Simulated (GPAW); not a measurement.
# MgB2 (P6/mmm) in GPAW: notebook, part 2 of 2

GPAW 26.7.0. The steps go on from the part before.

## (3) Relaxation of cell and atoms, revPBE+D3(BJ)

Contents of run.py:

```python
from ase import Atoms
from ase.calculators.mixing import SumCalculator
from ase.filters import FrechetCellFilter
from ase.io import write
from ase.optimize import FIRE
from dftd3.ase import DFTD3
from gpaw import GPAW, PW

atoms = Atoms(['Mg', 'B', 'B'],
              cell=[[3.085, 0.0, 0.0],
                    [-1.5425, 2.6716883707, 0.0],
                    [0.0, 0.0, 3.523]],
              scaled_positions=[[0.0, 0.0, 0.0],
                                [0.6666666667, 0.3333333333, 0.5],
                                [0.3333333333, 0.6666666667, 0.5]],
              pbc=True)

calc = GPAW(mode=PW(800),
            xc='revPBE',
            kpts={'size': (10, 10, 8), 'gamma': True},
            occupations={'name': 'fermi-dirac', 'width': 0.05},
            nbands=17,
            convergence={'density': 1e-05, 'forces': 0.0001},
            maxiter=150,
            txt='gpaw.txt')
atoms.calc = SumCalculator([calc, DFTD3(method='revpbe', damping='d3bj')])
opt = FIRE(FrechetCellFilter(atoms), trajectory='relax.traj', logfile='-')
done = opt.run(fmax=0.02, steps=40)
calc.write('gs.gpw')
write('result.traj', atoms)
print('Converged:', done)
print('Cell:', atoms.cell.cellpar().round(4))
print('Volume:', round(atoms.get_volume(), 4))
print(atoms.get_scaled_positions().round(5))
```

Potentials or basis: the program's PAW data sets (release 1.2.1) made for this functional, pw.

Command:

```
$ OMP_NUM_THREADS=1 python run.py
```

gpaw.txt:

```text
__  _  _
 | _ |_)|_||  |
 |__||  | ||/\| - 26.7.0

Input parameters:
  mode=PW(ecut=800.0),
  convergence={'density': 1e-05, 'forces': 0.0001},
  kpts=MonkhorstPack(size=(10, 10, 8), gamma=True),
  maxiter=150,
  nbands=17,
  occupations=Occupations(name='fermi-dirac', width=0.05),
  xc=XC(name='revPBE')

Diagonalizing LCAO Hamiltonian
Converting LCAO to pw mode

         B  B

       Mg

Atoms  # Å, Bohr magnetons
|   | symbol |         x |        y |        z |    initial magnetic moments |
|---|--------|-----------|----------|----------|-----------------------------|
| 0 |     Mg |  0.000000 | 0.000000 | 0.000000 | ( 0.0000,  0.0000,  0.0000) |
| 1 |      B |  1.542500 | 0.890563 | 1.761500 | ( 0.0000,  0.0000,  0.0000) |
| 2 |      B | -0.000000 | 1.781126 | 1.761500 | ( 0.0000,  0.0000,  0.0000) |

Unit cell  # Å
| periodic |         x |        y |        z |  lengths |     angles |
|----------|-----------|----------|----------|----------|------------|
|      yes |  3.085000 | 0.000000 | 0.000000 | 3.085000 |  90.000000 |
|      yes | -1.542500 | 2.671688 | 0.000000 | 3.085000 |  90.000000 |
|      yes |  0.000000 | 0.000000 | 3.523000 | 3.523000 | 120.000000 |

Number of symmetries: 24
Symmetry operations  # r_c * U_cc + t_c -> r_c
|    | kind |            matrix            |
|----|------|------------------------------|
|  0 |  σ   |  1, 1, 0,  0,-1, 0,  0, 0, 1 |
|  1 |  C2  |  1, 1, 0,  0,-1, 0,  0, 0,-1 |
|  2 |  C6  |  1, 1, 0, -1, 0, 0,  0, 0, 1 |
|  3 |  S6  |  1, 1, 0, -1, 0, 0,  0, 0,-1 |
|  4 |  E   |  1, 0, 0,  0, 1, 0,  0, 0, 1 |
|  5 |  σ   |  1, 0, 0,  0, 1, 0,  0, 0,-1 |
|  6 |  σ   |  1, 0, 0, -1,-1, 0,  0, 0, 1 |
|  7 |  C2  |  1, 0, 0, -1,-1, 0,  0, 0,-1 |
|  8 |  σ   |  0, 1, 0,  1, 0, 0,  0, 0, 1 |
|  9 |  C2  |  0, 1, 0,  1, 0, 0,  0, 0,-1 |
| 10 |  C3  |  0, 1, 0, -1,-1, 0,  0, 0, 1 |
| 11 |  S3  |  0, 1, 0, -1,-1, 0,  0, 0,-1 |
| 12 |  C6  |  0,-1, 0,  1, 1, 0,  0, 0, 1 |
| 13 |  S6  |  0,-1, 0,  1, 1, 0,  0, 0,-1 |
| 14 |  σ   |  0,-1, 0, -1, 0, 0,  0, 0, 1 |
| 15 |  C2  |  0,-1, 0, -1, 0, 0,  0, 0,-1 |
| 16 |  σ   | -1, 0, 0,  1, 1, 0,  0, 0, 1 |
| 17 |  C2  | -1, 0, 0,  1, 1, 0,  0, 0,-1 |
| 18 |  C2  | -1, 0, 0,  0,-1, 0,  0, 0, 1 |
[... 193 lines left out ...]
Stress tensor  # eV/Ang^3
|         x |         y |         z |
|-----------|-----------|-----------|
| -0.010504 | -0.000000 |  0.000000 |
| -0.000000 | -0.010504 |  0.000000 |
|  0.000000 |  0.000000 | -0.008106 |

Forces  # eV/Ang
|        x |        y |       z |
|----------|----------|---------|
|  0.00000 |  0.00000 | 0.00000 |  # Mg   0
| -0.00000 | -0.00000 | 0.00000 |  # B    1
|  0.00000 |  0.00000 | 0.00000 |  # B    2

Interpolating wave functions to new cell

         B  B

       Mg

Atoms  # Å, Bohr magnetons
|   | symbol |         x |         y |        z |    initial magnetic moments |
|---|--------|-----------|-----------|----------|-----------------------------|
| 0 |     Mg | -0.000000 | -0.000000 | 0.000000 | ( 0.0000,  0.0000,  0.0000) |
| 1 |      B |  1.540088 |  0.889170 | 1.758644 | ( 0.0000,  0.0000,  0.0000) |
| 2 |      B | -0.000000 |  1.778340 | 1.758644 | ( 0.0000,  0.0000,  0.0000) |

Unit cell  # Å
| periodic |         x |         y |         z |  lengths |     angles |
|----------|-----------|-----------|-----------|----------|------------|
|      yes |  3.080176 |  0.000000 |  0.000000 | 3.080176 |  90.000000 |
|      yes | -1.540088 |  2.667510 | -0.000000 | 3.080176 |  90.000000 |
|      yes |  0.000000 | -0.000000 |  3.517289 | 3.517289 | 120.000000 |

Number of symmetries: 24
Symmetry operations  # r_c * U_cc + t_c -> r_c
|    | kind |            matrix            |
|----|------|------------------------------|
|  0 |  σ   |  1, 1, 0,  0,-1, 0,  0, 0, 1 |
|  1 |  C2  |  1, 1, 0,  0,-1, 0,  0, 0,-1 |
|  2 |  C6  |  1, 1, 0, -1, 0, 0,  0, 0, 1 |
|  3 |  S6  |  1, 1, 0, -1, 0, 0,  0, 0,-1 |
|  4 |  E   |  1, 0, 0,  0, 1, 0,  0, 0, 1 |
|  5 |  σ   |  1, 0, 0,  0, 1, 0,  0, 0,-1 |
|  6 |  σ   |  1, 0, 0, -1,-1, 0,  0, 0, 1 |
|  7 |  C2  |  1, 0, 0, -1,-1, 0,  0, 0,-1 |
|  8 |  σ   |  0, 1, 0,  1, 0, 0,  0, 0, 1 |
|  9 |  C2  |  0, 1, 0,  1, 0, 0,  0, 0,-1 |
| 10 |  C3  |  0, 1, 0, -1,-1, 0,  0, 0, 1 |
| 11 |  S3  |  0, 1, 0, -1,-1, 0,  0, 0,-1 |
| 12 |  C6  |  0,-1, 0,  1, 1, 0,  0, 0, 1 |
| 13 |  S6  |  0,-1, 0,  1, 1, 0,  0, 0,-1 |
| 14 |  σ   |  0,-1, 0, -1, 0, 0,  0, 0, 1 |
| 15 |  C2  |  0,-1, 0, -1, 0, 0,  0, 0,-1 |
| 16 |  σ   | -1, 0, 0,  1, 1, 0,  0, 0, 1 |
| 17 |  C2  | -1, 0, 0,  1, 1, 0,  0, 0,-1 |
| 18 |  C2  | -1, 0, 0,  0,-1, 0,  0, 0, 1 |
| 19 |  i   | -1, 0, 0,  0,-1, 0,  0, 0,-1 |
| 20 |  C3  | -1,-1, 0,  1, 0, 0,  0, 0, 1 |
| 21 |  S3  | -1,-1, 0,  1, 0, 0,  0, 0,-1 |
| 22 |  σ   | -1,-1, 0,  0, 1, 0,  0, 0, 1 |
| 23 |  C2  | -1,-1, 0,  0, 1, 0,  0, 0,-1 |
[... 185 lines left out ...]
Stress tensor  # eV/Ang^3
|         x |         y |         z |
|-----------|-----------|-----------|
| -0.015639 |  0.000000 |  0.000000 |
|  0.000000 | -0.015639 |  0.000000 |
|  0.000000 |  0.000000 | -0.011584 |

Forces  # eV/Ang
|       x |        y |       z |
|---------|----------|---------|
| 0.00000 |  0.00000 | 0.00000 |  # Mg   0
| 0.00000 |  0.00000 | 0.00000 |  # B    1
| 0.00000 | -0.00000 | 0.00000 |  # B    2

Interpolating wave functions to new cell

         B  B

       Mg

Atoms  # Å, Bohr magnetons
|   | symbol |         x |         y |        z |    initial magnetic moments |
|---|--------|-----------|-----------|----------|-----------------------------|
| 0 |     Mg | -0.000000 | -0.000000 | 0.000000 | ( 0.0000,  0.0000,  0.0000) |
| 1 |      B |  1.535514 |  0.886529 | 1.753116 | ( 0.0000,  0.0000,  0.0000) |
| 2 |      B | -0.000000 |  1.773059 | 1.753116 | ( 0.0000,  0.0000,  0.0000) |

Unit cell  # Å
| periodic |         x |        y |         z |  lengths |     angles |
|----------|-----------|----------|-----------|----------|------------|
|      yes |  3.071028 | 0.000000 |  0.000000 | 3.071028 |  90.000000 |
|      yes | -1.535514 | 2.659588 | -0.000000 | 3.071028 |  90.000000 |
|      yes |  0.000000 | 0.000000 |  3.506232 | 3.506232 | 120.000000 |

Number of symmetries: 24
Symmetry operations  # r_c * U_cc + t_c -> r_c
|    | kind |            matrix            |
|----|------|------------------------------|
|  0 |  σ   |  1, 1, 0,  0,-1, 0,  0, 0, 1 |
|  1 |  C2  |  1, 1, 0,  0,-1, 0,  0, 0,-1 |
|  2 |  C6  |  1, 1, 0, -1, 0, 0,  0, 0, 1 |
|  3 |  S6  |  1, 1, 0, -1, 0, 0,  0, 0,-1 |
|  4 |  E   |  1, 0, 0,  0, 1, 0,  0, 0, 1 |
|  5 |  σ   |  1, 0, 0,  0, 1, 0,  0, 0,-1 |
|  6 |  σ   |  1, 0, 0, -1,-1, 0,  0, 0, 1 |
|  7 |  C2  |  1, 0, 0, -1,-1, 0,  0, 0,-1 |
|  8 |  σ   |  0, 1, 0,  1, 0, 0,  0, 0, 1 |
|  9 |  C2  |  0, 1, 0,  1, 0, 0,  0, 0,-1 |
| 10 |  C3  |  0, 1, 0, -1,-1, 0,  0, 0, 1 |
| 11 |  S3  |  0, 1, 0, -1,-1, 0,  0, 0,-1 |
| 12 |  C6  |  0,-1, 0,  1, 1, 0,  0, 0, 1 |
| 13 |  S6  |  0,-1, 0,  1, 1, 0,  0, 0,-1 |
| 14 |  σ   |  0,-1, 0, -1, 0, 0,  0, 0, 1 |
| 15 |  C2  |  0,-1, 0, -1, 0, 0,  0, 0,-1 |
| 16 |  σ   | -1, 0, 0,  1, 1, 0,  0, 0, 1 |
| 17 |  C2  | -1, 0, 0,  1, 1, 0,  0, 0,-1 |
| 18 |  C2  | -1, 0, 0,  0,-1, 0,  0, 0, 1 |
| 19 |  i   | -1, 0, 0,  0,-1, 0,  0, 0,-1 |
| 20 |  C3  | -1,-1, 0,  1, 0, 0,  0, 0, 1 |
| 21 |  S3  | -1,-1, 0,  1, 0, 0,  0, 0,-1 |
| 22 |  σ   | -1,-1, 0,  0, 1, 0,  0, 0, 1 |
| 23 |  C2  | -1,-1, 0,  0, 1, 0,  0, 0,-1 |
[... 5342 lines left out ...]
|          2 |       -34.067 |     2.000 |
|          3 |       -34.059 |     2.000 |
|          4 |        -4.966 |     2.000 |
|          5 |         4.921 |     2.000 |
|          6 |         8.138 |     0.007 |
|          7 |         8.138 |     0.007 |
|          8 |         9.861 |     0.000 |
|          9 |        14.207 |     0.000 |
|         10 |        14.207 |     0.000 |
|         11 |        16.193 |     0.000 |
|         12 |        18.196 |     0.000 |
|         13 |        20.999 |     0.000 |
|        ... |               |           |
|         16 |        27.261 |     0.000 |

No gap
No difference between direct/indirect transitions

Stress tensor  # eV/Ang^3
|         x |         y |         z |
|-----------|-----------|-----------|
| -0.064124 |  0.000000 |  0.000000 |
|  0.000000 | -0.064124 |  0.000000 |
|  0.000000 |  0.000000 | -0.064430 |

Forces  # eV/Ang
|       x |        y |       z |
|---------|----------|---------|
| 0.00000 |  0.00000 | 0.00000 |  # Mg   0
| 0.00000 | -0.00000 | 0.00000 |  # B    1
| 0.00000 |  0.00000 | 0.00000 |  # B    2

# Writing to gs.gpw (mode='')
```

It took 5.8 min on 1 thread of Intel Xeon at 2.70GHz, shared host; peak memory 0.45 GiB.

Results:

* Free energy: -16.2784 eV
* Relaxed volume: 9.16 Å³/atom
* Relaxed cell: a = 3.044 Å, b = 3.044 Å, c = 3.425 Å, α = 90.00°, β = 90.00°, γ = 120.00°
* Space group after relaxing (to 0.05 Å): P6/mmm (No. 191)
* Energy gained by relaxing: 13.2 meV/atom
* Ionic steps: 24
* Pressure after relaxing: -0.3 GPa
* Band gap on the k mesh: none (metal or under the smearing width)
* Dispersion energy per atom: -0.589 eV

Stress tensor (GPa, compression positive):
```
-0.32  0.00  0.00
 0.00 -0.32  0.00
 0.00  0.00 -0.19
```

The path:
```
step  energy change (eV)  largest force (eV/Å)  pressure (GPa)  volume (Å³)
   1              0.0000                0.0000           -7.87        29.04
   2             -0.0063                0.0000           -7.23        28.90
   3             -0.0167                0.0000           -5.97        28.64
   4             -0.0276                0.0000           -4.16        28.28
   5             -0.0353                0.0000           -1.90        27.85
   6             -0.0371                0.0000            0.60        27.41
   7             -0.0372                0.0000            0.58        27.42
   8             -0.0373                0.0000            0.54        27.42
   9             -0.0375                0.0000            0.48        27.43
  10             -0.0377                0.0000            0.41        27.44
  11             -0.0380                0.0000            0.32        27.45
  12             -0.0382                0.0000            0.22        27.46
  13             -0.0385                0.0000            0.11        27.47
  14             -0.0388                0.0000           -0.01        27.48
  15             -0.0391                0.0000           -0.14        27.49
  16             -0.0394                0.0000           -0.27        27.50
  17             -0.0396                0.0000           -0.37        27.51
  18             -0.0397                0.0000           -0.41        27.50
  19             -0.0397                0.0000           -0.40        27.50
  20             -0.0397                0.0000           -0.39        27.50
  21             -0.0397                0.0000           -0.37        27.49
  22             -0.0397                0.0000           -0.34        27.49
  23             -0.0397                0.0000           -0.31        27.48
  24             -0.0397                0.0000           -0.28        27.48
```

Final structure:
```
Mg B
1.0
     3.04383    0.00000    0.00000
    -1.52192    2.63604    0.00000
     0.00000    0.00000    3.42457
Mg B
1 2
Direct
  0.00000 0.00000 0.00000
  0.66667 0.33333 0.50000
  0.33333 0.66667 0.50000
```

Caveat: the real-space grid changes only in steps as the cell moves; pairwise dispersion overbinds metals, which lowers pressure and volume.

## (4) Relaxation of cell and atoms, revPBE+D4

Contents of run.py:

```python
from ase.calculators.mixing import SumCalculator
from ase.filters import FrechetCellFilter
from ase.io import read, write
from ase.optimize import BFGS
from dftd4.ase import DFTD4
from gpaw import GPAW, PW

atoms = read('POSCAR')

calc = GPAW(mode=PW(800),
            xc='revPBE',
            kpts={'size': (10, 10, 8), 'gamma': True},
            occupations={'name': 'fermi-dirac', 'width': 0.05},
            nbands=17,
            convergence={'density': 1e-05, 'forces': 0.0001},
            maxiter=150,
            txt='gpaw.txt')
atoms.calc = SumCalculator([calc, DFTD4(method='revpbe')])
opt = BFGS(FrechetCellFilter(atoms), trajectory='relax.traj', logfile='-')
done = opt.run(fmax=0.05, steps=100)
calc.write('gs.gpw')
write('result.traj', atoms)
print('Converged:', done)
print('Cell:', atoms.cell.cellpar().round(4))
print('Volume:', round(atoms.get_volume(), 4))
print(atoms.get_scaled_positions().round(5))
```

Contents of POSCAR:

```
MgB2
1.0
    3.0850000000      0.0000000000      0.0000000000
   -1.5425000000      2.6716883707      0.0000000000
    0.0000000000      0.0000000000      3.5230000000
Mg B
1 2
Direct
    0.0000000000      0.0000000000      0.0000000000
    0.6666666667      0.3333333333      0.5000000000
    0.3333333333      0.6666666667      0.5000000000
```

Command:

```
$ OMP_NUM_THREADS=1 python run.py
```

Wall time 4.3 min (1 thread of Intel Xeon at 2.70GHz, shared host); peak memory 0.37 GiB.

It converged, with:

* Free energy: -15.8696 eV
* Relaxed volume: 9.23 Å³/atom
* Relaxed cell: a = 3.056 Å, b = 3.056 Å, c = 3.425 Å, α = 90.00°, β = 90.00°, γ = 120.00°
* Space group after relaxing (to 0.05 Å): P6/mmm (No. 191)
* Energy gained by relaxing: 9.9 meV/atom
* Ionic steps: 6
* Pressure after relaxing: -0.3 GPa
* Band gap on the k mesh: none (metal or under the smearing width)
* Dispersion energy per atom: -0.448 eV

The path:
```tsv
step	energy change (eV)	largest force (eV/Å)	pressure (GPa)	volume (Å³)
1	0.0000	0.0000	-6.43	29.04
2	-0.0060	0.0000	-5.69	28.88
3	-0.0263	0.0000	0.49	27.68
4	-0.0268	0.0000	0.27	27.71
5	-0.0295	0.0000	-0.50	27.77
6	-0.0298	0.0000	-0.25	27.70
```

Final structure:
```
Mg B
1.0
     3.05587    0.00001    0.00000
    -1.52793    2.64646    0.00000
     0.00000    0.00000    3.42507
Mg B
1 2
Direct
  0.00000 0.00000 0.00000
  0.66667 0.33333 0.50000
  0.33333 0.66667 0.50000
```

Levels at points of the mesh, in eV from the Fermi level:
```tsv
k point	band 5	band 6	band 7	band 8	band 9	band 10	band 11	band 12
(0.00, 0.00, 0.00)	-12.77	-2.88	0.26	0.26	2.05	6.27	6.27	8.19
(0.00, 0.00, 0.50)	-11.37	-7.64	0.69	0.69	6.61	6.61	7.98	10.22
(0.50, 0.00, 0.00)	-8.81	-8.11	-2.34	0.27	3.25	3.78	5.76	7.77
(0.50, 0.00, 0.50)	-7.74	-7.12	-3.75	-2.02	-1.38	5.80	9.07	9.19
(0.50, 0.50, 0.00)	-8.81	-8.11	-2.34	0.27	3.25	3.78	5.76	7.77
(0.50, 0.50, 0.50)	-7.74	-7.12	-3.75	-2.02	-1.38	5.80	9.07	9.19
```

Caveat: the real-space grid changes only in steps as the cell moves; pairwise dispersion overbinds metals, which lowers pressure and volume.

## (5) Summary

| level | potentials or basis | optimizer | fmax | max steps | gap on the mesh (eV) | pressure (GPa) | relaxed volume (Å³/atom) |
| --- | --- | --- | --- | --- | --- | --- | --- |
| PBE+D4 | GPAW PAW data sets (gpaw-data 1.2.1), pw | BFGS | 0.05 eV/Å | 40 | none | -0.3 | 9.35 |
| revPBE+D3(BJ) | the program's PAW data sets (release 1.2.1) made for this functional, pw | FIRE | 0.02 eV/Å | 40 | none | -0.3 | 9.16 |
| revPBE+D4 | the program's PAW data sets (release 1.2.1) made for this functional, pw | BFGS | 0.05 eV/Å | 100 | none | -0.3 | 9.23 |

Alike in all rows: task relaxation of cell and atoms; no spin polarisation; cell relaxed; k mesh 10 × 10 × 8; cutoff (eV) 800; smearing fermi-dirac 0.05 eV.

Caveats: the real-space grid changes only in steps as the cell moves; pairwise dispersion overbinds metals, which lowers pressure and volume.

Total energies depend on the potentials used, so only differences within one code and one set of settings carry meaning.
